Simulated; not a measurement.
**Calculated with an electronic-structure code: Ba3Cd2Sb4, relaxation**

input.yaml:

```yaml
crystal:
  lattice:
    - [0.0, 4.921316, 0.0]
    - [9.016144, -2.460658, 0.0]
    - [2.937067, 0.0, -7.192047]
  atoms:
    - { symbol: Ba, position: [0.14194, 0.28388, 0.40969] }
    - { symbol: Ba, position: [0.85806, 0.71612, 0.59031] }
    - { symbol: Ba, position: [0.0, 0.0, 0.0] }
    - { symbol: Cd, position: [0.33167, 0.66334, 0.97174] }
    - { symbol: Cd, position: [0.66833, 0.33666, 0.02826] }
    - { symbol: Sb, position: [0.20771, 0.41542, 0.80346] }
    - { symbol: Sb, position: [0.79229, 0.58458, 0.19654] }
    - { symbol: Sb, position: [0.49775, 0.9955, 0.68486] }
    - { symbol: Sb, position: [0.50225, 0.0045, 0.31514] }
  symmetry: { tolerance: 0.0003 }
kpoints:
  mp_grid: { grid: [4, 4, 3], shift: [0, 0, 0] }
magnetization:
  spin_polarized: false
scf:
  occupations: { method: fermi_dirac, width: 0.0462 }
  lower_state_search: "off"
hamiltonian:
  pseudopotentials: { kind: paw }
  xc: pbe
basis:
  ecutwfc: 420
  fft_grid_basis: typed
relax:
  max_steps: 60
output:
  forces: true
  stress: true
  eigenvalues: true
  populations: true
  elf: true
  write_potential: true
  volumetric_format: npy
  dos:
    e_range: [-12, 8]
    de: 0.05
    projected: { site_lists: { Ba: [Ba], Cd: [Cd], Sb: [Sb] } }
  bader: false
checkpoint:
  read: saved_state
```

The command:

```bash
dft run input.yaml --threads 2 --pin off --max-ram 3584MiB --backend cpu --events-out ev --progress --plain --runs-dir out
```

Origin of the cell: a database entry, scaled a little.

The saved state is a converged single point of the same cell.

Excerpt of the output:

```
Warning: output.stress: scf.convergence.dr2_threshold = 1e-7 eV (the SCF's general default) is looser than the 9e-10 eV advised for a printed stress (1e-10 eV for each atom of the cell: 9). W […]
Pseudopotentials: kind: paw
Pseudopotential: Ba, paw, valence charge 10, recommended cutoff 420 eV (normal), Ba.paw
Pseudopotential: Cd, paw, valence charge 20, recommended cutoff 420 eV (normal), Cd.paw
Pseudopotential: Sb, paw, valence charge 15, recommended cutoff 420 eV (normal), Sb.paw
Functional definition: PBE
  exchange = pbe_x(kappa = kappa, mu = beta*pi^2/3)
  correlation = pbe_c(beta = beta)
Crystal: 9 atoms, lattice volume = 319.120 Å³
Basis set: ecut = 420 eV, 6231 PW (Γ), exchange–correlation on 72×128×108 points (8 copies of the dense FFT grid, shifted against one another)
Bands: 78, of which v1, the nominal top of the filled ones, is band 65 counted from 1 (64 counted from 0)
[… 10 lines left out …]
Initial density: read from a saved state, or passed on in memory by an earlier SCF of this step, an earlier step, the calling program or the single point that the run made first
Functional: x = pbe(κ = 0.804, μ = 0.219515), c = pbe(β = 0.066725)
SCF iter   1: F=—  HF=-60302.609942 eV  Δρ=5.04e-4  dr2=2.45e-3
SCF iter   2: F=—  HF=-60302.610774 eV  Δρ=4.52e-4  dr2=3.57e-3
SCF iter   3: F=—  HF=-60302.609945 eV  Δρ=9.48e-5  dr2=4.88e-5
SCF iter   4: F=—  HF=-60302.609870 eV  Δρ=5.07e-5  dr2=2.27e-5
SCF iter   5: F=—  HF=-60302.609869 eV  Δρ=2.09e-5  dr2=2.35e-6
SCF iter   6: F=—  HF=-60302.609870 eV  Δρ=7.78e-6  dr2=3.70e-7
SCF iter   7: F=-60302.609871 eV  HF=-60302.609871 eV  Δρ=2.97e-6  dr2=3.73e-8
relax step   1: F+E_penalty+E_count = -60302.609871 eV  Δ(F+E_penalty+E_count) = +0.000e0 eV  max|allowed force component| = 7.662e-2 eV/Å  Δτ_max = 0.0000 Å  (7 SCF iters, accepted)
relax step   2: F+E_penalty+E_count = -60302.612749 eV  Δ(F+E_penalty+E_count) = -2.879e-3 eV  max|allowed force component| = 2.760e-2 eV/Å  Δτ_max = 0.0258 Å  (6 SCF iters, dr2 threshold 3.67e-7 eV, accepted)
relax step   3: F+E_penalty+E_count = -60302.613155 eV  Δ(F+E_penalty+E_count) = -4.062e-4 eV  max|allowed force component| = 5.328e-3 eV/Å  Δτ_max = 0.0076 Å  (5 SCF iters, accepted)
SCF 3 converged in 5 iterations: F = -60302.613155 eV  dr2 = 3.24e-8
SCF converged after 5 iterations
Free energy (F): -60302.613155 eV
Harris-Foulkes:  -60302.613156 eV  (|F-HF|=1.92e-8)
Internal energy: -60302.598037 eV  (E = F + TS)
E sigma→0 (E₀):  -60302.605596 eV
Entropy (-TS):   -0.015118 eV (-1.680 meV/atom)
Fermi energy:    8.828953 eV
--- Per-component energies (eV) ---
  E_band       = -1850.573015
  E_kinetic    = 2344.990981
  E_local      = -17458.684620  (includes V_loc(G=0)·N_el)
  E_nonlocal   = 1687.042394
  E_hartree    = 7992.439185
  E_xc         = -1413.270443
  E_vxc        = -1237.825221  (∫ρ·V_xc dr)
  E_paw        = -42147.995219  (= ΣΔE_a)
  E_vpaw       = -3170.973090  (= ΣTr[D̂ρ^β])
  E_aug_tail   = 0.000015  (compensation charges beyond the density's cutoff)
  E_ewald      = -11307.120331
  E_smearing   = -0.015118  (= −TS)
  Σ components = -60302.613155   (vs F -60302.613155, Δ=0.00e0)
--- Forces (eV/Å), atoms counted from 1 ---
  atom   1  Ba    -0.000779     0.000000     0.003165
  atom   2  Ba     0.000779    -0.000000    -0.003165
  atom   3  Ba     0.000000     0.000000     0.000000
  atom   4  Cd     0.004819    -0.000000    -0.000705
  atom   5  Cd    -0.004819     0.000000     0.000705
  atom   6  Sb     0.000134     0.000000    -0.005328
  atom   7  Sb    -0.000134     0.000000     0.005328
  atom   8  Sb     0.001762     0.000000    -0.000439
  atom   9  Sb    -0.001762    -0.000000     0.000439
  max |Σ_I F_I| component: 8.67e-19 eV/Å
--- Stress (GPa, compression-positive) ---
        0.210010       0.000000       0.028851
        0.000000       0.341151      -0.000000
        0.028852      -0.000000       0.418388
  P = ⅓ Tr σ = 0.3232 GPa (3.232 kbar)
--- Relaxed structure (3 steps of the walk, 3 accepted, 0 SCFs on fresh bases) ---
  F+E_penalty+E_count = -60302.613155 eV   max|allowed force component| = 5.328e-3 eV/Å
  atoms:
    - { symbol: Ba, position: [0.142177, 0.284353, 0.406799] }
    - { symbol: Ba, position: [0.857823, 0.715647, 0.593201] }
    - { symbol: Ba, position: [0.0, 0.0, 0.0] }
    - { symbol: Cd, position: [0.332166, 0.664333, 0.971492] }
    - { symbol: Cd, position: [0.667834, 0.335667, 0.028508] }
    - { symbol: Sb, position: [0.207766, 0.415531, 0.801038] }
    - { symbol: Sb, position: [0.792234, 0.584469, 0.198962] }
    - { symbol: Sb, position: [0.498359, 0.996718, 0.684977] }
    - { symbol: Sb, position: [0.501641, 0.003282, 0.315023] }
--- Löwdin populations: 9 sites ---
  site symbol       q [e]
     0     Ba      8.4339
     1     Ba      8.4339
     2     Ba      8.4537
     3     Cd     18.9806
     4     Cd     18.9806
     5     Sb     16.4489
     6     Sb     16.4489
     7     Sb     16.0998
     8     Sb     16.0998
  spilling = 0.012460 (of n_electrons = 130.000000)
```

Before:

Space group C2/m (No. 12); the run's cell has a = 4.921 Å, b = 9.346 Å, c = 7.769 Å, α = 68.61°, β = 90.00°, γ = 105.27°. Shortest distances: Sb–Sb 2.84 Å, Cd–Sb 2.94 Å, Ba–Sb 3.47 Å.

The relaxed structure.

Space group C2/m (No. 12); the run's cell has a = 4.921 Å, b = 9.346 Å, c = 7.769 Å, α = 68.61°, β = 90.00°, γ = 105.27°. Shortest distances: Sb–Sb 2.85 Å, Cd–Sb 2.96 Å, Ba–Sb 3.47 Å.

```
Free energy lowered by                                                                 : 0.4 meV/atom
Final pressure                                                                         : 0.32 GPa
Relaxation steps listed                                                                : 3
Formation energy (elements under the same functional, gases as molecules, uncorrected) : -0.793 eV/atom
```

Caveats: no spin-orbit coupling, though heavy elements are present; the SCF threshold is looser than advised for a stress; the k mesh is coarse if the cell is a metal; the relaxation held the start's symmetry, so the end may be a saddle point.

Time: 53 s on 2 threads of Arm Neoverse V1, on a shared host, peak memory 0.84 GiB, from a saved density.
